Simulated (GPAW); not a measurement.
Set up this calculation in GPAW 26.7.0, as an ASE script.

* Task: relaxation of cell and atoms
* Functional: PBEsol
* Potentials or basis: PAW data sets generated in the run's folder for this functional
* Cutoff: 600 eV
* Basis: pw
* k mesh: 7 × 7 × 5
* Occupations: fermi-dirac, width 0.05 eV
* Spin: no spin polarisation
* Target pressure: 5 GPa
* Maxiter: 150
* Optimizer: BFGS
* Fmax: 0.02 eV/Å
* Max steps: 60
* Target pressure: 5 GPa
* Convergence: density=1e-05 forces=0.0001

The system is TaRu.

```
Ta Ru
1.0
     1.65412   -2.34161    0.00000
     1.65412    2.34161    0.00000
     0.00000    0.00000    4.16242
Ta Ru
1 1
Cartesian
  1.6541 0.0000 2.0812
  0.0000 0.0000 0.0000
```

The cell comes from a database or a generator and needn't be the stable form of this composition.

The input as run:

run.py

```python
from ase import Atoms
from ase.filters import FrechetCellFilter
from ase.io import write
from ase.optimize import BFGS
from ase.units import GPa
from gpaw import GPAW, PW, setup_paths

setup_paths.insert(0, '.')

atoms = Atoms(['Ta', 'Ru'],
              cell=[[1.654122, -2.341613, 0.0],
                    [1.654122, 2.341613, 0.0],
                    [0.0, 0.0, 4.162423]],
              scaled_positions=[[0.5, 0.5, 0.5],
                                [0.0, 0.0, 0.0]],
              pbc=True)

calc = GPAW(mode=PW(600),
            xc='PBEsol',
            kpts={'size': (7, 7, 5), 'gamma': True},
            occupations={'name': 'fermi-dirac', 'width': 0.05},
            nbands=28,
            convergence={'density': 1e-05, 'forces': 0.0001},
            maxiter=150,
            txt='gpaw.txt')
atoms.calc = calc
opt = BFGS(FrechetCellFilter(atoms, scalar_pressure=5 * GPa), trajectory='relax.traj', logfile='-')
done = opt.run(fmax=0.02, steps=60)
calc.write('gs.gpw')
write('result.traj', atoms)
print('Converged:', done)
print('Cell:', atoms.cell.cellpar().round(4))
print('Volume:', round(atoms.get_volume(), 4))
print(atoms.get_scaled_positions().round(5))
```

Potentials or basis: PAW data sets generated in the run's folder for this functional, pw.

The run is started by

```bash
$ gpaw-setup -f PBEsol Ru Ta
$ OMP_NUM_THREADS=1 python run.py
```

Results of the run:

```json
{"Relaxed volume": "15.17 Å³/atom", "Relaxed cell": "a = 3.144 Å, b = 3.144 Å, c = 3.070 Å, α = 90.00°, β = 90.00°, γ = 89.98°", "Space group after relaxing (to 0.05 Å)": "P4/mmm (No. 123)", "Energy change on relaxing (the enthalpy is what falls)": "-181.7 meV/atom", "Ionic steps": "20", "Pressure after relaxing": "5.1 GPa", "Band gap on the k mesh": "none (metal or under the smearing width)"}
```

Caveat: the real-space grid changes only in steps as the cell moves.

It took 3.3 min on 1 thread of AMD EPYC 9R45 96-Core Processor (Zen 5) (shared host), peak memory 0.36 GiB.
